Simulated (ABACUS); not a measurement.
## HfTe2 under changes of volume

One of the cells (32.358 Å³/atom); the others are scaled copies at fixed shape and fractional positions:

```
Hf Te
1.0
     3.99240    0.00000    0.00000
    -1.99620    3.45752    0.00000
     0.00000    0.00000    7.03236
Hf Te
1 2
Cartesian
  0.0000 0.0000 0.0000
  1.9962 1.1525 5.2933
  0.0000 2.3050 1.7391
```

The cell is a database's computed one.

* Program: ABACUS 3.10.1
* Functional: PBE
* Potentials or basis: PseudoDojo NC SR 0.4.1 PBE standard
* Cutoff: 1129 eV
* Density cutoff: 4517 eV
* Basis: plane waves
* k mesh: 8 × 8 × 4
* Occupations: fermi-dirac, width 0.05 eV
* Spin: no spin polarisation

```tsv
volume (Å³/atom)	energy over the lowest point (meV/atom)	pressure (GPa)	largest force (eV/Å)
30.416	34.27	5.0	0.930
31.063	17.12	3.4	0.675
31.711	6.07	2.0	0.444
32.358	?	?	?
33.005	0.00	-0.4	0.025
33.652	3.93	-1.5	0.165
34.299	11.86	-2.4	0.348
```

Q: What does the run at 32.358 Å³/atom give?

A: Energy over the lowest point 0.55 meV/atom; pressure 0.7 GPa; largest force 0.226 eV/Å.

Worked out: A Birch-Murnaghan fit of order 3 (a polynomial in V^(-2/3)) to the other rows has its minimum at 32.76 Å³/atom with B0 = V·E''(V) = 58 GPa and B' = 4.3 at fixed shape and positions, which overstates the stiffness. It gives 0.56 meV/atom at 32.358 Å³/atom, against the run's 0.55, and -dE/dV = 0.7 GPa, against 0.7.

Energies are extrapolated to zero smearing.

Caveats: this functional lacks dispersion, which binds the layers, so the pressure and a relaxed spacing across them are unreliable.

Cost: 7 timed runs behind this (PBE equation of state; inputs of 3 atoms) took 32 to 36 s of wall time each (median 33 s), on 4 MPI ranks of Intel Xeon Platinum 8488C (Sapphire Rapids). Launch command: `OMP_NUM_THREADS=1 mpirun -np 4 abacus > log`. The hosts were shared with other jobs.
